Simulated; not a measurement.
A relaxation computed with an electronic-structure code, from input to last step.

```yaml
crystal:
  lattice:
    - [4.2172992476, 0.0, 0.0]
    - [-2.1086496238, 3.6522882838, 0.0]
    - [0.0, 0.0, 6.668893038]
  atoms:
    - { symbol: Mg, position: [0.0, 0.0, 0.0] }
    - { symbol: Mg, position: [0.3333333333, 0.6666666667, 0.6420014588] }
    - { symbol: Mg, position: [0.6666666667, 0.3333333333, 0.3579985412] }
    - { symbol: As, position: [0.3333333333, 0.6666666667, 0.2330813608] }
    - { symbol: As, position: [0.6666666667, 0.3333333333, 0.7669186392] }
basis:
  ecutwfc: 500
kpoints:
  mp_grid: { grid: [9, 9, 4] }
hamiltonian:
  xc: r2scan
scf:
  occupations: { method: gaussian, width: 0.02 }
output:
  forces: true
  stress: true
  eigenvalues: true
relax:
  adjacent_minimum: "off"
  f_tol: 0.01
  max_steps: 30
  cell: { stress_tol: 0.1, fix: [volume] }
```

```bash
dft run input.yaml --threads 1 --pin off --max-ram 2560MiB --backend cpu --events-out ev --progress --plain --runs-dir out
```

These are results of an electronic-structure code, DFT r2SCAN, scalar-relativistic, plane waves, PAW, not measurements.

The volume is held at 0.97 times that of the relaxed cell.

Of 4 frames 3 are shown, positions in Å and forces in eV/Å; the SCF threshold varies from step to step. Steps run on the plane waves of an earlier cell, with a Pulay correction in the pressure. The basis is chosen afresh for the last frame, the zero of the energies, and at times for earlier ones too; energy and pressure step there, also at an unchanged geometry.

```xyz
5
Lattice="4.2173 0.0000 0.0000 -2.1086 3.6523 0.0000 0.0000 0.0000 6.6689" Properties=species:S:1:pos:R:3:forces:R:3 pbc="T T T" step=1 free_energy_over_end_meV_per_atom=0.21 pressure_GPa=1.99
Mg    0.0000    0.0000    0.0000    0.0000    0.0000    0.0000
Mg    0.0000    2.4349    4.2814    0.0000    0.0000   -0.0082
Mg    2.1086    1.2174    2.3875    0.0000    0.0000    0.0082
As    0.0000    2.4349    1.5544    0.0000    0.0000   -0.0811
As    2.1086    1.2174    5.1145    0.0000    0.0000    0.0811
5
Lattice="4.2262 0.0000 0.0000 -2.1131 3.6600 0.0000 0.0000 0.0000 6.6409" Properties=species:S:1:pos:R:3:forces:R:3 pbc="T T T" step=2 free_energy_over_end_meV_per_atom=0.12 pressure_GPa=1.81
Mg    0.0000    0.0000    0.0000    0.0000    0.0000    0.0000
Mg    0.0000    2.4400    4.2694    0.0000    0.0000   -0.0301
Mg    2.1131    1.2200    2.3715    0.0000    0.0000    0.0301
As    0.0000    2.4400    1.5308    0.0000    0.0000    0.0544
As    2.1131    1.2200    5.1101    0.0000    0.0000   -0.0544
5
Lattice="4.2216 0.0000 0.0000 -2.1108 3.6560 0.0000 0.0000 0.0000 6.6552" Properties=species:S:1:pos:R:3:forces:R:3 pbc="T T T" step=4 free_energy_over_end_meV_per_atom=0.00 pressure_GPa=1.88
Mg    0.0000    0.0000    0.0000    0.0000    0.0000    0.0000
Mg    0.0000    2.4374    4.2732    0.0000    0.0000   -0.0061
Mg    2.1108    1.2187    2.3820    0.0000    0.0000    0.0061
As    0.0000    2.4374    1.5405    0.0000    0.0000    0.0033
As    2.1108    1.2187    5.1147    0.0000    0.0000   -0.0033
```

It took 49 s on 1 thread of Intel(R) Xeon(R) Platinum 8488C (Sapphire Rapids), with other jobs on the host, peak memory 0.72 GiB.